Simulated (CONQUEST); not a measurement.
The system is Al.

```
Al
1.0
     2.86351    0.00000    0.00000
     0.00000    2.86351    0.00000
     0.00000    0.00000    4.04961
Al
2
Direct
  0.00000 0.00000 0.00000
  0.50000 0.50000 0.50000
```

* Program: CONQUEST 1.3
* Task: single point
* Functional: PBE
* Potentials or basis: PseudoDojo NC PBE, DZP, grid cutoff 120 Ha
* k mesh: 9 × 9 × 7
* Occupations: fermi-dirac, width 0.05 eV
* Spin: no spin polarisation

On this cell: pressure 0.2 GPa; largest force zero by symmetry; band gap on the k mesh none (metal or under the smearing width).

The same run follows on a disturbed copy (atoms of the box moved at random, drawn with an rms of 0.05 Å):

```xyz
2
Lattice="2.8635 0.0000 0.0000 0.0000 2.8635 0.0000 0.0000 0.0000 4.0496" Properties=species:S:1:pos:R:3 pbc="T T T"
Al    0.0155    0.0601    0.0107
Al    1.4169    1.4576    2.0431
```

Problem. What changes?

Solution. The energy (extrapolated to zero smearing) moves by +1.0 meV/atom; pressure 0.2 GPa; largest force 0.092 eV/Å; band gap on the k mesh none (metal or under the smearing width).

Forces in eV/Å, atoms in the order of the input:
```
Al  -0.053 -0.064  0.040
Al   0.052  0.064 -0.038
```

Caveats: the basis of atomic orbitals isn't converged, which shifts pressures, moduli and gaps; the run breaks the cell's symmetry a little (some runs).

Timing: of two timed runs behind this (PBE single point), the shorter took 44 s of wall time and the longer 57 s, on one thread of Intel Xeon Platinum 8488C (Sapphire Rapids). Launch command: `Conquest`. The hosts were shared, so the times are rough.
